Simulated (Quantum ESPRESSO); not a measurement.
**CsH: dielectric tensor and Born charges under several settings**

```xyz
2
Lattice="3.8184 0.0000 0.0000 0.0000 3.8184 0.0000 0.0000 0.0000 3.8184" Properties=species:S:1:pos:R:3 pbc="T T T"
Cs    0.0000    0.0000    0.0000
H     1.9092    1.9092    1.9092
```

The cell comes from a database or a generator and needn't be the stable form of this composition.

All runs used Quantum ESPRESSO 7.5; k mesh 6 × 6 × 6, shifted; no spin polarisation; occupations smeared at first, fixed for the response.

```tsv
level	potentials	geometry	cutoff (eV)	volume (Å³/atom)	pressure (GPa)	ε∞ (diagonal)
PBE	unnamed-code NC SR PBE	volume scaled by 1.15	980	32.01	-1.0	3.37
PBE	SG15 PBE 1.2	relaxed cell	952	?	0.0	?
```

What stands in the row left open?

Volume 28.70 Å³/atom; ε∞ 3.56.

Of two timed runs behind this (inputs of 2 atoms), the shorter took 45 s of wall time and the longer 54 s, on one thread of Arm Neoverse V2. The hosts were shared, so the times are rough.
